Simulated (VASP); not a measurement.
TlF:

```
Tl F
1.0
    -1.88550    1.88550    3.05750
     1.88550   -1.88550    3.05750
     1.88550    1.88550   -3.05750
Tl F
1 1
Cartesian
  0.0000 0.0000 0.0000
  0.0000 0.0000 3.0575
```

| Item | Value |
| --- | --- |
| Program | VASP 6.6.1 |
| Task | relaxation of cell and atoms |
| Functional | PBEsol |
| Potentials or basis | VASP PAW PBE potentials, release 64 (Tl_d, F) |
| Cutoff | 600 eV |
| k mesh | 10 × 10 × 10 |
| Occupations | gaussian, width 0.02 eV |
| Spin | no spin polarisation |

At the start: pressure 0.2 GPa; volume 21.74 Å³/atom.

How do energy, volume and symmetry change on relaxing?

Over 8 steps the energy falls by 28.5 meV/atom and the volume is 21.00 Å³/atom (-3.4 %); space group Fm-3m (No. 225, to 0.05 Å).

Step by step:
| step | energy change (eV) | largest force (eV/Å) | pressure (GPa) | volume (Å³) |
| --- | --- | --- | --- | --- |
| 1 | 0.0000 | 0.0000 | 0.20 | 43.48 |
| 2 | -0.0175 | 0.0000 | -0.43 | 43.64 |
| 3 | -0.0448 | 0.0000 | -1.53 | 43.98 |
| 4 | -0.0569 | 0.0000 | -0.20 | 42.24 |
| 5 | -0.0570 | 0.0000 | -0.08 | 42.11 |
| 6 | -0.0570 | 0.0000 | -0.03 | 42.07 |
| 7 | -0.0571 | 0.0000 | 0.00 | 42.04 |
| 8 | -0.0571 | 0.0000 | 0.02 | 42.00 |

Final structure:
```cif
data_structure
_symmetry_space_group_name_H-M 'P 1'
_symmetry_Int_Tables_number 1
_cell_length_a 3.9019
_cell_length_b 3.9019
_cell_length_c 3.9019
_cell_angle_alpha 120.014
_cell_angle_beta 120.014
_cell_angle_gamma 89.976
_cell_volume 42.00
loop_
_atom_site_label
_atom_site_type_symbol
_atom_site_fract_x
_atom_site_fract_y
_atom_site_fract_z
_atom_site_occupancy
Tl1 Tl 0.00000 0.00000 0.00000 1
F1 F 0.50000 0.50000 0.00000 1
```

Caveat: the PAW data sets were made with another functional, which shifts forces and pressure a little.

Run time: the PBEsol cell relaxation behind this (2 atoms in its input) took 3 min of wall time on one MPI rank of Intel Xeon Platinum 8488C (Sapphire Rapids). The command was `mpirun -np 1 vasp_std > vasp.out`. The host was shared with other jobs, which can slow a run.
